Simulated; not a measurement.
Debugging a convergence test of the k-point mesh of InAs, space group Fm-3m (the Python package of the program (0.2.0)).

`kconv_inas.py`:
```python
"""k-point test for InAs."""

import dft as az
import matplotlib.pyplot as plt

crystal = (
    az.Lattice.from_parameters(4.069122, 4.069122, 4.069122, alpha=60.0, beta=60.0, gamma=60.0)
    .atom("In", (0.5, 0.5, 0.5))
    .atom("As", (0.0, 0.0, 0.0))
)

base = crystal.calculation()
base = base.occupations("fixed")
base = base.functional(az.Functional.PBESOL)

rows = []
for value in [(2, 2, 2), (3, 3, 3), (4, 4, 4), (5, 5, 5), (7, 7, 7), (8, 8, 8)]:
    r = base.kpoints(mesh=value).run(threads=1, pin="off").report
    rows.append((value, r["free_energy_ev"] / len(r["lattice"]["sites"]), r["n_iterations"], r["n_kpoints"]))

print("        mesh   F/atom (eV)    iterations      k-points")
for row in rows:
    print(f"{str(row[0]):>12s}  {row[1]:12.5f}  {row[2]:12d}  {row[3]:12d}")

# differences from the last row
for row in rows[:-1]:
    shift = 1000 * (row[1] - rows[-1][1])
    print(f"{row[0]}: {shift:+.2f} meV/atom" + ("  (within 5 meV)" if abs(shift) < 5 else ""))
plt.figure(figsize=(4.5, 3))
plt.plot([str(row[0]) for row in rows], [1000 * (row[1] - rows[-1][1]) for row in rows], "o-")
plt.xlabel("mesh")
plt.ylabel("F - F(last) (meV/atom)")
plt.tight_layout()
plt.savefig("kconv.png", dpi=100)
```

```console
$ python kconv_inas.py
DeckWarning: basis.ecutwfc = 420 eV, auto-derived from the records' recommended cutoffs: set by In (normal level)
RunWarning: iter 1: σ=0 fill of 14 bands saw a band overlap (occupied 9.9401 eV > unoccupied 7.4821 eV) — on an unconverged iterate often a transient of an unconverged empty band; one that stands at the close is told there (band_overlap_at_count); if the run fails to converge, the spectrum is likely genuinely metallic at σ=0 — use a smearing of finite width or the tetrahedron method (which not every kind of run takes: see the entry of scf.occupations.method in the input reference), with at least one empty band (raise scf.n_extra_bands, or leave it out; where the count is already the smallest k-point's plane-wave count, raise basis.ecutwfc first)
RunWarning: a fill by count may have filled part of one level: at k-index 2 the highest filled band, 7.696851 eV, and the lowest empty band, 7.696851 eV, stand 0.000e0 eV apart, within the solve's uncertainty, 3.162e-4 eV. If they are one level, whatever splits it, however little, can move the result. A smearing (`scf.occupations.method` with a `width`) well over the split that the run's distortions make, where the deck can take one, can fill the level evenly. On an open shell (a free atom, a radical) an even fill, a smearing's or one that the run's symmetry operations hold, can lie tenths of an eV above a state that splits the level, and an energy difference taken against it is then off by as much. To look for that state on an open shell, re-run with `crystal.symmetry.detect: false`, without `crystal.symmetry.time_reversal: true` (on a non-collinear deck from a starting moment too), where the deck allows it, and compare the energies; that run can end on one of several states, or fail to converge. If the gap is true, a tighter SCF threshold (`scf.convergence.dr2_threshold`, or `saddle.dr2_threshold`, `phonons.dr2_threshold` by `fd` or `hamiltonian.hubbard.lr.dr2_threshold` where [...]
RunWarning: the bands overlap at the fill by count (14 filled at each k-point of a channel): the highest filled level, 10.266999 eV at k-index 1, stands 2.5701 eV over the lowest empty one, 7.696851 eV at k-index 2, so that a fill of the lowest levels lies lower and no gap is reported. A metal, or a carrier in a host's bands, wants a smearing of finite width or the tetrahedron method (`scf.occupations.method`). A defect's level that its images broaden is meant whole, and this fill is then the right one; a shifted mesh or single k-points narrow the overlap
Traceback (most recent call last):
  File "kconv_inas.py", line 18, in <module>
    r = base.kpoints(mesh=value).run(threads=1, pin="off").report
        ~~~~~~~~~~~~~~~~~~~~~~~~~~~~^^^^^^^^^^^^^^^^^^^^^^
  ...
dft.NonConvergedError: did not converge after 100 iterations: dr2 = 1.61e-4 (threshold 1.00e-7), under the density mixer `msr1`, which `scf.mixing.algorithm: auto` chose by the deck's other keys (type `scf.mixing.algorithm: msr1` to keep it); at k-index 20, counted from 0 in this SCF's own list of k-points, the highest band that the last eigensolve's fill by count filled, 7.486073 eV, and the lowest that it left empty, 7.486073 eV, lay 7.105e-14 eV apart, the closest at any k-point: where those lie closer than the levels still move from one iteration to the next, and no symmetry of the run holds them equal, such a fill need not settle, and opposed starting moments at zero total moment, or else a narrow smearing, may settle it (`scf.occupations.method`, Limitations, in the input reference); raise `scf.max_iter`, which need not help a stalled SCF, or adjust the mixing (`scf.mixing`) or, under a smearing, its width (`scf.occupations.width`, in either direction: another width is another result); this SCF holds its density and magnetisation to the symmetry operations that it keeps, and cannot end on a state that breaks one of them: if the state sought breaks one, re-run with [...]
```
(Warnings from the package without file and line, shortened, repeats left out; library frames cut from the traceback.)

What is wrong, and how is it mended?

The fault: fixed occupations, though the bands overlap at this level of theory. Mended:

```diff
--- before
+++ after
@@ -12,3 +12,3 @@
 base = crystal.calculation()
-base = base.occupations("fixed")
+base = base.occupations("fermi_dirac", width=0.05)
 base = base.functional(az.Functional.PBESOL)
```

With that change:

`python kconv_inas.py` gives:
```text
DeckWarning: basis.ecutwfc = 420 eV, auto-derived from the records' recommended cutoffs: set by In (normal level)
        mesh   F/atom (eV)    iterations      k-points
   (2, 2, 2)   -5168.52969             6             3
   (3, 3, 3)   -5168.97036             6             4
   (4, 4, 4)   -5169.09374             6             8
   (5, 5, 5)   -5169.25127             6            10
   (7, 7, 7)   -5169.27078             6            20
   (8, 8, 8)   -5169.26186             6            29
(2, 2, 2): +732.17 meV/atom
(3, 3, 3): +291.50 meV/atom
(4, 4, 4): +168.12 meV/atom
(5, 5, 5): +10.59 meV/atom
(7, 7, 7): -8.92 meV/atom
```
(Warnings from the package without file and line.)

This is a high-temperature or high-pressure form, not the ambient phase. This cell is a computed structure, which may not be the phase found in nature. Shifts are counted from the finest mesh, which is itself no proven limit. Wall time of the script: 4.2 s on 1 thread of Intel(R) Xeon(R) Platinum 8375C CPU @ 2.90GHz (Ice Lake), on a shared host, peak memory 0.45 GiB.

(Lines on the test bed's own set-up are left out of the output.)
